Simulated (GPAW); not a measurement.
ScF3:

```
CELL_PARAMETERS angstrom
4.01245 0.00000 0.00000
0.00000 4.01245 0.00000
0.00000 0.00000 4.01245
ATOMIC_POSITIONS crystal
Sc 0.00000 0.00000 0.00000
F 0.00000 0.00000 0.50000
F 0.00000 0.50000 0.00000
F 0.50000 0.00000 0.00000
```

```yaml
Program: GPAW 26.7.0
Task: relaxation of cell and atoms
Functional: RPBE
Potentials_or_basis: the program's PAW data sets (release 1.2.1) made for this functional
Cutoff: 800 eV
Basis: pw
k_mesh: 7 × 7 × 7
Occupations: fermi-dirac, width 0.05 eV
Spin: no spin polarisation
```

At the start: pressure 5.5 GPa; volume 16.15 Å³/atom.

Q: Where does the relaxation end?

A: Over 4 steps the energy falls by 23.1 meV/atom and the volume is 17.07 Å³/atom (+5.7 %); space group Pm-3m (No. 221, to 0.05 Å).

The path:
| step | energy change (eV) | largest force (eV/Å) | pressure (GPa) | volume (Å³) |
| --- | --- | --- | --- | --- |
| 1 | 0.0000 | 0.0000 | 5.49 | 64.60 |
| 2 | -0.0159 | 0.0000 | 4.84 | 64.98 |
| 3 | -0.0903 | 0.0000 | 0.27 | 68.07 |
| 4 | -0.0924 | 0.0000 | 0.02 | 68.27 |

Final structure:
```yaml
crystal:
  lattice:
    - [4.08696, 0.00000, 0.00000]
    - [0.00000, 4.08696, 0.00000]
    - [0.00000, 0.00000, 4.08696]
  atoms:
    - { symbol: Sc, position: [0.00000, 0.00000, 0.00000] }
    - { symbol: F, position: [0.00000, 0.00000, 0.50000] }
    - { symbol: F, position: [0.00000, 0.50000, 0.00000] }
    - { symbol: F, position: [0.50000, 0.00000, 0.00000] }
```

Caveat: the real-space grid changes only in steps as the cell moves.

The RPBE cell relaxation behind this (4 atoms in its input) needed 1.9 min of wall time on one thread of Arm Neoverse V2. The host was shared with other jobs, which can slow a run.
